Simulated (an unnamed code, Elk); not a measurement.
**SrCd by two all-electron programs**

```xyz
2
Lattice="4.0030 0.0000 0.0000 0.0000 4.0030 0.0000 0.0000 0.0000 4.0030" Properties=species:S:1:pos:R:3 pbc="T T T"
Sr    2.0015    2.0015    2.0015
Cd    0.0000    0.0000    0.0000
```

Atom numbers follow the list: Sr1, Cd2.

Conventional cell: a = 4.003 Å, b = 4.003 Å, c = 4.003 Å, α = 90.00°, β = 90.00°, γ = 90.00°. Sr (atom 1) is surrounded by 8 Cd at 3.47 Å. Around Cd (atom 2) lie 8 Sr at 3.47 Å.

The cell is COD entry 2310286, as deposited and not checked against the literature; nothing was relaxed.

All numbers are computed: DFT, PBE, all-electron LAPW, scalar-relativistic (unnamed code); DFT, PBE, all-electron APW+lo, Dirac cores, scalar-relativistic bands (Elk 11.2.3 with local patches).

For LAPW: a Γ-centred 10×10×10 k mesh, Fermi–Dirac smearing of 0.08 eV, basis error target 0.5 meV/atom, no spin polarisation. Elk uses a Γ-centred 7×7×7 k mesh, Fermi–Dirac smearing of 0.0544 eV, R·Kmax = 8 on the mean sphere radius, lmax = 10; local orbitals for empty d or f shells were added to the species files.

Levels are in eV from the Fermi level of each run, named by the unnamed code's filling and matched by band index.

(1) Give the gap or its absence and band levels at some symmetry points as each program finds them.

(2) How closely do the listed levels (all under 8 eV) agree, and where least?

## Answers

(1) Gap: none: bands cross the Fermi level, a metal.
| quantity | unnamed code | Elk | difference |
| --- | --- | --- | --- |
| third level below zero at X (0.000, 0.500, 0.000) | -8.478 | -8.435 | +0.043 |
| highest filled level at X (0.000, 0.500, 0.000) | -2.406 | -2.377 | +0.029 |
| lowest empty level at X (0.000, 0.500, 0.000) | 1.745 | 1.779 | +0.034 |
| third empty level at X (0.000, 0.500, 0.000) | 2.266 | 2.290 | +0.024 |
| third level below zero at M (0.500, 0.500, 0.000) | -3.110 | -3.089 | +0.021 |
| highest filled level at M (0.500, 0.500, 0.000) | -0.007 | 0.024 | +0.031 |
| lowest empty level at M (0.500, 0.500, 0.000) | 1.134 | 1.166 | +0.032 |
| third level below zero at Γ (0.000, 0.000, 0.000) | -8.499 | -8.454 | +0.045 |
| highest filled level at Γ (0.000, 0.000, 0.000) | -5.798 | -5.773 | +0.025 |
| lowest empty level at Γ (0.000, 0.000, 0.000) | 1.353 | 1.390 | +0.037 |
| third empty level at Γ (0.000, 0.000, 0.000) | 4.010 | 4.036 | +0.026 |

(2) On average within 31 meV; the largest difference is 45 meV, for the third level below zero at Γ (0.000, 0.000, 0.000). Mesh, smearing or basis can differ between the runs, so the differences give a measure of numerical error and don't rank the programs.

Wall times with 2 atoms in the input: unnamed code, 27 s on one thread (processor not recorded). Some hosts were shared with other jobs. The unnamed code was a development build.
